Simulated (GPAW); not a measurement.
# InTe (Fm-3m) in GPAW: settings compared

The runs below take InTe through single point, relaxation of cell and atoms, with PBE, LDA, PBEsol.

Program: GPAW 26.7.0. These are calculated values, not measurements. Logs are shortened: lines on timing, memory, paths and dates and some standing lists are left out, and cuts for length are marked. The log counts tension as positive stress, the text compression.

## Step 1: Starting point

Symmetry: Fm-3m, No. 225, cubic system. Conventional cell: a = 6.160 Å, b = 6.160 Å, c = 6.160 Å, α = 90.00°, β = 90.00°, γ = 90.00°. Te (site symmetry m-3m) is surrounded by 6 In at 3.08 Å. In (site symmetry m-3m) is surrounded by 6 Te at 3.08 Å.

## Step 2: Single point, PBE

run.py

```python
from ase.dft.bandgap import bandgap
from ase.io import read, write
from ase.units import GPa
from gpaw import GPAW, PW

atoms = read('POSCAR')

calc = GPAW(mode=PW(600),
            xc='PBE',
            kpts={'size': (8, 8, 8), 'gamma': True},
            occupations={'name': 'methfessel-paxton', 'order': 0, 'width': 0.011},
            nbands=18,
            convergence={'density': 1e-05, 'energy': 1e-05},
            maxiter=150,
            txt='gpaw.txt')
atoms.calc = calc
energy = atoms.get_potential_energy()
forces = atoms.get_forces()
stress = atoms.get_stress()
calc.write('gs.gpw')
write('result.traj', atoms)
print(f'Energy: {energy:.6f} eV')
print('Forces (eV/A):')
print(forces.round(4))
print('Stress (GPa):', (stress / GPa).round(3))
print('Fermi level:', round(calc.get_fermi_level(), 4), 'eV')
print(f'Gap: {bandgap(calc)[0]:.4f} eV, direct: {bandgap(calc, direct=True)[0]:.4f} eV')
```

POSCAR

```
InTe
1.0
    0.0000000000      3.0800000000      3.0800000000
    3.0800000000      0.0000000000      3.0800000000
    3.0800000000      3.0800000000      0.0000000000
Te In
1 1
Direct
    0.5000000000      0.5000000000      0.5000000000
    0.0000000000      0.0000000000      0.0000000000
```

Potentials or basis: GPAW PAW data sets (gpaw-data 1.2.1), pw.

Command:

```console
> OMP_NUM_THREADS=1 python run.py
```

gpaw.txt:

```text
__  _  _
 | _ |_)|_||  |
 |__||  | ||/\| - 26.7.0

Input parameters:
  mode=PW(ecut=600.0),
  convergence={'density': 1e-05, 'energy': 1e-05},
  kpts=MonkhorstPack(size=(8, 8, 8), gamma=True),
  maxiter=150,
  nbands=18,
  occupations=Occupations(name='methfessel-paxton', order=0, width=0.011),
  xc=XC(name='PBE')

Diagonalizing LCAO Hamiltonian
Converting LCAO to pw mode

                Te

       In

Atoms  # Å, Bohr magnetons
|   | symbol |        x |        y |        z |    initial magnetic moments |
|---|--------|----------|----------|----------|-----------------------------|
| 0 |     Te | 3.080000 | 3.080000 | 3.080000 | ( 0.0000,  0.0000,  0.0000) |
| 1 |     In | 0.000000 | 0.000000 | 0.000000 | ( 0.0000,  0.0000,  0.0000) |

Unit cell  # Å
| periodic |        x |        y |        z |  lengths |    angles |
|----------|----------|----------|----------|----------|-----------|
|      yes | 0.000000 | 3.080000 | 3.080000 | 4.355778 | 60.000000 |
|      yes | 3.080000 | 0.000000 | 3.080000 | 4.355778 | 60.000000 |
|      yes | 3.080000 | 3.080000 | 0.000000 | 4.355778 | 60.000000 |

Number of symmetries: 48
[... 51 lines left out ...]

BZ-sampling:
  Number of BZ points: 512
  Number of IBZ points: 29

  Monkhorst-Pack size: [8, 8, 8]
  Monkhorst-Pack shift: [0.0625, 0.0625, 0.0625]

K-points  # in reciprocal-cell coordinates
|     |                                coordinates |     weight |
|-----|--------------------------------------------|------------|
|   0 | (  0.00000000,   0.00000000,   0.00000000) | 0.00195312 |
|   1 | (  0.12500000,   0.12500000,   0.00000000) | 0.01171875 |
|   2 | (  0.12500000,   0.12500000,   0.12500000) | 0.01562500 |
|   3 | (  0.25000000,   0.12500000,   0.12500000) | 0.02343750 |
|   4 | (  0.25000000,   0.25000000,   0.00000000) | 0.01171875 |
|   5 | (  0.25000000,   0.25000000,   0.12500000) | 0.04687500 |
|   6 | (  0.25000000,   0.25000000,   0.25000000) | 0.01562500 |
|   7 | (  0.37500000,   0.25000000,  -0.37500000) | 0.04687500 |
|   8 | (  0.37500000,   0.25000000,   0.12500000) | 0.04687500 |
|   9 | (  0.37500000,   0.25000000,   0.25000000) | 0.04687500 |
| ... |                                            |            |
|  28 | (  0.50000000,   0.50000000,   0.50000000) | 0.00781250 |

Plane wave coefficients: 1964
Cutoff: 600.0 eV

Spin-components: 1 (collinear spins)
Bands:           18
Projectors:      11
Spin-degeneracy: 2
Datatype:        complex128

Parallelization:
  kpt:    1
  domain: 1
  band:   1

Density:
  Valence electrons: 19.0
  Components: 1
  Grid points: [25 25 25]
  Charge: 0.0  # |e|

Potential:
  Grid points: [25 25 25]

species:
  Te:
    name:    Tellurium
    Z:       52.0
    valence: 6
    core:    46
    charge:  0.0  # [|e|]
    compensation charges:
      type: gauss
      rc: 0.36  # [Å]
      lmax: 2
    cutoffs:
      filter: 2.09  # [Å]
      core: 3.17  # [Å]
    projectors
    | kind |    occ | energy [eV] | rcut [Å] |
    |------|--------|-------------|----------|
    |   5s |  2.000 |     -15.089 |    1.180 |
    |   5p |  4.000 |      -5.955 |    1.196 |
    |    s |        |      12.123 |    1.180 |
    |    p |        |      21.256 |    1.196 |
    |    d |        |       0.000 |    1.238 |

    Using partial waves for Te as LCAO basis

  In:
    name:    Indium
    Z:       49.0
    valence: 13
    core:    36
    charge:  0.0  # [|e|]
    compensation charges:
      type: gauss
      rc: 0.36  # [Å]
      lmax: 2
    cutoffs:
      filter: 2.09  # [Å]
      core: 2.48  # [Å]
    projectors
    | kind |    occ | energy [eV] | rcut [Å] |
    |------|--------|-------------|----------|
    |   5s |  2.000 |      -8.203 |    1.185 |
    |   5p |  1.000 |      -2.521 |    1.244 |
    |   4d | 10.000 |     -18.629 |    1.148 |
    |    s |        |      19.008 |    1.185 |
    |    p |        |      24.691 |    1.244 |
    |    d |        |       8.583 |    1.148 |

    Using partial waves for In as LCAO basis

Reference energy: -344766.103094  # eV

eigensolver:
  PPCG
  Converge bands: occupied
  niter=2

density mixing:
  MSR1-Mixer
  Pratt-step length: 0.05
  Maximum mixing coefficient: 0.75
  Old densities: 10
  SVD Regularization: 0.005
  Good broyden scale: 1.0
  Trust region scale: 1.0
  Backstep threshold: 4.0
  History deletion threshold: 6.0
  Fourier metric: weight=20.0, sigma=0.015

occupation numbers:
  Methfessel-Paxton:
    width: 0.0110  # eV
    order: 0

poisson solver:
  ecut: 4800.0  # eV

xc functional:
  name: PBE with 2 nearest neighbor stencil

convergence criteria:
- Maximum integral of absolute [dens]ity change: 1e-05 electrons / valence electron
- Maximum [total energy] change in last 3 cyles: 1e-05 eV / valence electron
- Maximum integral of absolute [eigenst]ate change: 4e-08 eV^2 / valence electron
maximum number of iterations: 150

SCF iterations
|iter     | |      energy | eigst |  dens |
|---------|-|-------------|-------|-------|
|iter:   1| |   -6.575191 | -0.29 |       |
|iter:   2| |   -6.567923 | -2.33 | -1.45 |
|iter:   3| |   -6.530980 | -2.39 | -1.48 |
|iter:   4| |   -6.532216 | -3.58 | -2.06 |
|iter:   5| |   -6.532481 | -4.65 | -2.60 |
|iter:   6| |   -6.532500 | -6.01 | -3.21 |
|iter:   7| |   -6.532501c| -7.58c| -4.07 |
|iter:   8| |   -6.532501c| -7.51c| -4.68 |
|iter:   9| |   -6.532501c| -8.51c| -5.82c|

Converged in 9 steps
Energy contributions relative to reference atoms: (reference = -344766.103094)

Energy contributions:
  Kinetic:          22.500186
  Coulomb:         -20.963414
  Zero:              0.301112
  External:          0.000000
  Xc:               -8.370114
  Entropy:          -0.000541
  Spinorbit:         0.000000
  ----------------------------
  Free energy:      -6.532771
  Extrapolated:     -6.532501

dipole moment: (-20.745953, -20.745953, -20.745953)  # |e|*Ang

Fermi level: 6.810
Eigenvalues  # (at kpt = [0.000, 0.000, 0.000])
| band index |      eig [eV] | occ [0-2] |
|------------|---------------|-----------|
|          0 |        -7.942 |     2.000 |
|        ... |               |           |
|          2 |        -7.918 |     2.000 |
|          3 |        -7.918 |     2.000 |
|          4 |        -7.918 |     2.000 |
|          5 |        -5.933 |     2.000 |
|          6 |         4.478 |     2.000 |
|          7 |         5.030 |     2.000 |
[... 8 lines left out ...]
|         16 |        13.910 |     0.000 |
|         17 |        14.791 |     0.000 |

No gap
No difference between direct/indirect transitions

Forces  # eV/Ang
|       x |        y |       z |
|---------|----------|---------|
| 0.00000 | -0.00000 | 0.00000 |  # Te   0
| 0.00000 | -0.00000 | 0.00000 |  # In   1

Stress tensor  # eV/Ang^3
|         x |         y |         z |
|-----------|-----------|-----------|
| -0.016586 | -0.000000 | -0.000000 |
| -0.000000 | -0.016586 |  0.000000 |
| -0.000000 |  0.000000 | -0.016586 |

# Writing to gs.gpw (mode='')
```

Run time: 11 s. Hardware: 1 thread of Intel Xeon Platinum 8375C at 2.90GHz (Ice Lake), shared host; peak memory 0.17 GiB.

What came out:

| Item | Value |
| --- | --- |
| Free energy | -6.5328 eV |
| Pressure | 2.7 GPa |
| Band gap on the k mesh | none (metal or under the smearing width) |

Levels at points of the mesh, in eV from the Fermi level:
```csv
k point,band 7,band 8,band 9,band 10,band 11,band 12,band 13,band 14
"(0.00, 0.00, 0.00)",-2.33,-1.78,-1.78,-1.78,5.17,5.17,5.17,5.45
"(0.50, 0.50, 0.00)",-5.40,-4.14,-3.42,-3.42,2.65,6.77,6.77,7.96
"(0.50, 0.50, 0.50)",-7.12,-1.51,-1.51,1.00,1.81,1.81,2.01,8.59
```

Spin-orbit coupling is left out, which matters for the levels of Te.

## Step 3: Relaxation of cell and atoms, PBE

run.py

```python
from ase import Atoms
from ase.filters import FrechetCellFilter
from ase.io import write
from ase.optimize import LBFGS
from gpaw import GPAW, PW

atoms = Atoms(['Te', 'In'],
              cell=[[0.0, 3.08, 3.08],
                    [3.08, 0.0, 3.08],
                    [3.08, 3.08, 0.0]],
              scaled_positions=[[0.5, 0.5, 0.5],
                                [0.0, 0.0, 0.0]],
              pbc=True)

calc = GPAW(mode=PW(600),
            xc='PBE',
            kpts={'size': (8, 8, 8), 'gamma': True},
            occupations={'name': 'fermi-dirac', 'width': 0.05},
            nbands=18,
            convergence={'density': 1e-05, 'forces': 0.0001},
            maxiter=150,
            txt='gpaw.txt')
atoms.calc = calc
opt = LBFGS(FrechetCellFilter(atoms), trajectory='relax.traj', logfile='-')
done = opt.run(fmax=0.02, steps=100)
calc.write('gs.gpw')
write('result.traj', atoms)
print('Converged:', done)
print('Cell:', atoms.cell.cellpar().round(4))
print('Volume:', round(atoms.get_volume(), 4))
print(atoms.get_scaled_positions().round(5))
```

Potentials or basis: GPAW PAW data sets (gpaw-data 1.2.1), pw.

Command:

```console
> OMP_NUM_THREADS=1 python run.py
```

Wall time 72 s (1 thread of Intel Xeon Platinum 8375C at 2.90GHz (Ice Lake), shared host); peak memory 0.24 GiB.

Results (log left out):

```yaml
Free_energy: -6.5673 eV
Relaxed_volume: 30.93 Å³/atom
Relaxed_cell: a = 4.439 Å, b = 4.439 Å, c = 4.439 Å, α = 60.00°, β = 60.00°, γ = 60.00°
Space_group_after_relaxing_to_0.05_Å: Fm-3m (No. 225)
Energy_gained_by_relaxing: 13.6 meV/atom
Ionic_steps: 4
Pressure_after_relaxing: 0.0 GPa
Band_gap_on_the_k_mesh: none (metal or under the smearing width)
```

The path:
```tsv
step	energy change (eV)	largest force (eV/Å)	pressure (GPa)	volume (Å³)
1	0.0000	0.0000	2.64	58.44
2	-0.0090	0.0000	2.11	59.04
3	-0.0271	0.0000	0.14	61.65
4	-0.0273	0.0000	0.01	61.85
```

Final structure:
```
CELL_PARAMETERS angstrom
0.00000 3.13888 3.13888
3.13888 0.00000 3.13888
3.13888 3.13888 0.00000
ATOMIC_POSITIONS crystal
Te 0.50000 0.50000 0.50000
In 0.00000 0.00000 0.00000
```

Levels at points of the mesh, in eV from the Fermi level:
```
           k point  band 7  band 8  band 9  band 10  band 11  band 12  band 13  band 14
(0.00, 0.00, 0.00)   -2.48   -1.59   -1.59    -1.59     5.11     5.11     5.11     5.58
(0.50, 0.50, 0.00)   -4.94   -4.00   -3.10    -3.10     2.91     6.54     6.54     7.61
(0.50, 0.50, 0.50)   -6.69   -1.36   -1.36     1.12     1.85     1.96     1.96     8.48
```

Caveat: the real-space grid changes only in steps as the cell moves.

[end of part 1 of 2]
